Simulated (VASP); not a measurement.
A run of VASP 6.6.1 is set up as follows.

File INCAR:

```
SYSTEM = GaIr
  PREC = Accurate
  ENCUT = 520
  EDIFF = 1E-8
  ISMEAR = -1
  SIGMA = 0.05
  LREAL = .FALSE.
  LASPH = .TRUE.
  NELM = 100
  ALGO = Fast
  ISIF = 2
  LWAVE = .FALSE.
  LCHARG = .FALSE.
  GGA = PE
  LEFG = .TRUE.
  NBANDS = 18
```

KPOINTS

```
regular mesh
0
G
  12 12 12
  0 0 0
```

File POSCAR:

```
GaIr
1.0
    3.0629169186      0.0000000000      0.0000000000
    0.0000000000      3.0629169186      0.0000000000
    0.0000000000      0.0000000000      3.0629169186
Ga Ir
1 1
Direct
    0.0000000000      0.0000000000      0.0000000000
    0.5000000000      0.5000000000      0.5000000000
```

Potentials or basis: VASP PAW PBE potentials, release 64 (Ga_d, Ir).

Run with:

```sh
$ cat potpaw_PBE.64/Ga_d/POTCAR potpaw_PBE.64/Ir/POTCAR > POTCAR
$ mpirun -np 1 vasp_std > vasp.out
```

(1) Predict the band gap on the k mesh.

(2) Estimate the pressure.

## Answers

(1) none (metal or under the smearing width).

(2) -0.8 GPa.

Timing: the VASP run behind this (2 atoms in its input) took 42 s of wall time on one MPI rank of Intel Xeon Platinum 8559C (Emerald Rapids). The host was shared with other jobs.
